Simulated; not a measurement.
**Structures of ZrO: which is lowest?**

Plane-wave DFT with scalar-relativistic PAW potentials, cutoff 500 eV, Γ-centred meshes chosen by cell and gap, Gaussian smearing with energies taken to zero width. Every cell was relaxed (cell and atoms) in a run of its own, within the symmetry of its start. Functional: r2SCAN.

Relaxed structures (starts from databases or built by putting these elements on another compound's sites):
A. Fm-3m, 2 atoms in the computed cell, a = 4.574 Å; sites (symmetry × multiplicity) Zr m-3m × 4, O m-3m × 4; start: database
B. P-62m, 6 atoms in the computed cell, a = 5.283 Å, c = 3.194 Å; sites (symmetry × multiplicity) Zr -6.. × 2 + -62m × 1, O m2m × 3; start: built

Task: Rank them by energy. Could pressure change the order?

Result:
```tsv
structure	group	E − E(lowest) (meV/atom)	V (Å³/atom)	gap on mesh (eV)
B	P-62m	0.0	12.87	0.00
A	Fm-3m	463	11.97	0.00
```

B is lowest, 463 meV/atom under A. A is denser by 0.90 Å³/atom, so pressure favours it: ΔE/ΔV, with ΔE in eV and 1 eV/Å³ = 160.2 GPa, gives about 82 GPa for equal enthalpy if both cells were rigid; at such pressures compression changes ΔV much, so this is a scale only. Other structures may lie lower than all of these, and vibrations aren't counted.

Time and hardware: of two timed runs behind this (r2SCAN cell relaxation; inputs of 2 to 6 atoms), the shorter took 34 s of wall time and the longer 3.6 min, on one thread of Intel Xeon at 2.7 GHz (where recorded). Some hosts were shared, so the times are rough. The program was a development build.
